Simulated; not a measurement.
Clean, relaxed (110) surface of WC, space group P-6m2 (No. 187) (top face towards +c; atoms held fixed, by place in the list: 1, 2, 3, 4, 5, 6, 7, 8):

```yaml
crystal:
  lattice:
    - [5.69415, 0.00000, 0.00000]
    - [0.00000, 5.06066, 0.00000]
    - [0.00000, 0.00000, 22.84354]
  atoms:
    - { symbol: W, position: [0.00000, 0.50000, 0.37210] }
    - { symbol: W, position: [0.50000, 0.50000, 0.37210] }
    - { symbol: C, position: [0.25000, 0.83333, 0.37210] }
    - { symbol: C, position: [0.75000, 0.83333, 0.37210] }
    - { symbol: W, position: [0.00000, 0.00000, 0.43605] }
    - { symbol: W, position: [0.50000, 0.00000, 0.43605] }
    - { symbol: C, position: [0.25000, 0.33333, 0.43605] }
    - { symbol: C, position: [0.75000, 0.33333, 0.43605] }
    - { symbol: W, position: [0.00000, 0.50060, 0.49880] }
    - { symbol: W, position: [0.50000, 0.50060, 0.49880] }
    - { symbol: C, position: [0.25000, 0.83426, 0.49907] }
    - { symbol: C, position: [0.75000, 0.83426, 0.49907] }
    - { symbol: W, position: [0.00000, 0.00008, 0.56340] }
    - { symbol: W, position: [0.50000, 0.00008, 0.56340] }
    - { symbol: C, position: [0.25000, 0.33020, 0.56343] }
    - { symbol: C, position: [0.75000, 0.33020, 0.56343] }
    - { symbol: W, position: [0.00000, 0.51833, 0.62209] }
    - { symbol: W, position: [0.50000, 0.51833, 0.62209] }
    - { symbol: C, position: [0.25000, 0.80746, 0.62003] }
    - { symbol: C, position: [0.75000, 0.80746, 0.62003] }
```

All numbers below come from an electronic-structure code, DFT PBE, scalar-relativistic, plane waves, PAW. Cutoff 420 eV; k points 5×6×1 on the computed 20-atom cell (Γ-centred); Gaussian smearing, width 0.10 eV; no spin polarisation. The cell repeats along c with a dipole correction in the vacuum.

HCl is adsorbed on the top face, one adsorbate per 28.8 Å², and relaxed from 2 starting sites (fractions of a and b). The adsorption energy is E(slab + adsorbate) − E(slab) − E(free adsorbate, spin-polarised where open-shell). Heights count from the highest slab atom after relaxation. Δφ is the top face's. Δp counts per cell along +c. Bonded neighbours lie within 1.25 times the sum of covalent radii (1.35 for H) and, on that scale, within 12 % of the closest. With the adsorbate the cell is lengthened along c to keep the vacuum.

```tsv
start	ends at	E_ads (eV)	height (Å)	shortest contact	Δφ (eV)	Δp (e·Å)	whole?
top (W) at (0.50, 0.52)	(0.25, 0.37), 2 bonded neighbours (W)	-2.82	1.89	H–C 1.10 Å	+0.07	-0.013	no, it splits
hollow (W-W-C) at (0.75, 0.28)	(0.75, 0.37), 2 bonded neighbours (W)	-2.82	1.89	H–C 1.10 Å	+0.07	-0.013	no, it splits
```

Among the sites tried, the lowest end comes from the hollow (W-W-C) at (0.75, 0.28) start; the top (W) at (0.50, 0.52) start ended within 0.02 eV of it, though not always at the same place; other sites may lie lower.

Each end is the local minimum or symmetric point that its start leads to. The slab is only 5.8 Å thick, so the energies aren't converged with thickness.

Wall times, where recorded: PBE cell relaxation (2 atoms), 32 s on one thread; PBE relaxation (4 runs, 2 to 22 atoms), 33 s to 16 min each on 1 to 4 threads. They ran on various AMD EPYC and Intel Xeon processors (where recorded). Launch command of the longest: `dft run input.yaml --threads 4 --pin off --max-ram 10240MiB --backend cpu --events-out ev --progress --plain --runs-dir out`. The times give a sense of scale, and aren't a controlled comparison. Some hosts were shared with other jobs. The program was a development build.
